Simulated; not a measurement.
CaSb2:

```xyz
6
Lattice="4.6967 0.0000 0.0000 0.0000 4.2708 0.0000 -2.0293 0.0000 8.7693" Properties=species:S:1:pos:R:3 pbc="T T T"
Sb    3.6847    3.2031    3.3589
Sb   -1.0172    1.0677    5.4104
Sb   -1.0523    3.2031    8.5985
Sb    3.7197    1.0677    0.1708
Ca    1.3291    3.2031    6.2457
Ca    1.3383    1.0677    2.5237
```

The cell is a database's computed one.

Base run:

| Quantity | Value |
| --- | --- |
| Program | unnamed code |
| Functional | PBEsol |
| Potentials or basis | built-in PAW |
| Cutoff | 420 eV (not typed: the program's choice for these potentials) |
| k mesh | 6 × 6 × 3 |
| Occupations | fermi-dirac, width 0.05 eV |
| Spin | no spin polarisation |

Its results: band gap on the k mesh none (metal or under the smearing width); pressure -2.0 GPa; largest force 0.270 eV/Å.

Q: The run is repeated on the same cell with these changes: functional from PBEsol to LDA. What comes out?

A: Band gap on the k mesh none (metal or under the smearing width); pressure -3.5 GPa; largest force 0.180 eV/Å.

LDA binds more tightly than PBEsol, so the same cell stands under less pressure.

Caveats: spin-orbit coupling is left out, which moves the levels of the heavy elements; the PAW data sets come from PBE, with cores solved anew for the run's functional, which leaves a small shift of forces and pressure.

Wall times with 6 atoms in the input: LDA band structure, 13 s; PBEsol band structure, 13 s. They ran on 2 threads of Intel Xeon 6975P-C (Granite Rapids). Launch command: `dft run input.yaml --threads 2 --pin off --max-ram 5632MiB --backend cpu --events-out ev --progress --plain --runs-dir out`. This isn't a like-for-like benchmark. The hosts were shared with other jobs. The program was a development build.
